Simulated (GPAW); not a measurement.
Runs of GPAW 26.7.0 on WC (Qusongite). Symmetry: P-6m2, No. 187, hexagonal system. The conventional cell has a = 2.907 Å, b = 2.907 Å, c = 2.837 Å, α = 90.00°, β = 90.00°, γ = 120.00°. Around W (site symmetry -6m2) lie 6 C at 2.20 Å. C (site symmetry -6m2) has 6 W at 2.20 Å as nearest neighbours. 

| task | level | potentials or basis | spin | cell | k mesh | cutoff (eV) | smearing | maxiter | exx fraction | optimizer | fmax | max steps | mesh quality | gap on the mesh (eV) | pressure (GPa) | relaxed volume (Å³/atom) |
| --- | --- | --- | --- | --- | --- | --- | --- | --- | --- | --- | --- | --- | --- | --- | --- | --- |
| electron localisation function | PBEsol | PAW data sets generated in the run's folder for this functional, pw | off | as given | 5 × 5 × 5 | 680 | fermi-dirac 0.01 eV | 150 | - | - | - | - | coarse | none | -3.6 | - |
| hybrid scf | r2SCANh+D4 | GPAW PAW data sets (gpaw-data 1.2.1), pw | off | as given | 3 × 3 × 3 | 650 | fermi-dirac 0.05 eV | 40 | 0.1 | - | - | - | coarse | none | - | - |
| relaxation of cell and atoms | PBEint | PAW data sets generated in the run's folder for this functional, pw | off | relaxed | 7 × 7 × 7 | 800 | fermi-dirac 0.05 eV | 150 | - | BFGS | 0.02 eV/Å | 100 | not flagged | none | 0.0 | 10.35 |
| Fermi surface | PBEsol+D4 | PAW data sets generated in the run's folder for this functional, pw | off | as given | 5 × 5 × 5 | 680 | fermi-dirac 0.01 eV | 150 | - | - | - | - | coarse | none | (a) | - |
| relaxation of cell and atoms | r2SCAN+D4 | GPAW PAW data sets (gpaw-data 1.2.1), pw | off | relaxed | 7 × 7 × 7 | 800 | fermi-dirac 0.05 eV | 150 | - | LBFGS | 0.02 eV/Å | 60 | not flagged | none | 0.1 | 10.35 |

Problem. Fill in the values left out.

Solution. (a) -7.6.

Caveats: some runs use coarse meshes; pairwise dispersion overbinds metals, which lowers pressure and volume (some runs); the cutoff is short for stress and forces, so pressures can be off by a GPa or more (some runs); the PAW data sets were made with another functional, which shifts forces and pressure a little (some runs); the real-space grid changes only in steps as the cell moves (some runs); exact exchange converges slowly with the k mesh, and this mesh is small (some runs); the scaled meta-GGA exchange is a class typed in the script (some runs).

A k mesh can miss the band edges, and the runs leave out spin-orbit coupling on W.

A gap of «none» marks a metal or a gap under the smearing width.

Runs at the PBE level aren't shown here.

Run times: 5 timed runs behind this took 8.6 s to 9.4 min of wall time each (median 36 s), on one thread of various Arm Neoverse and Intel Xeon processors. For example: PBEint cell relaxation, 36 s; r2SCAN+D4 cell relaxation, 2.6 min. This isn't a like-for-like benchmark. The hosts were shared with other jobs, which can slow a run.
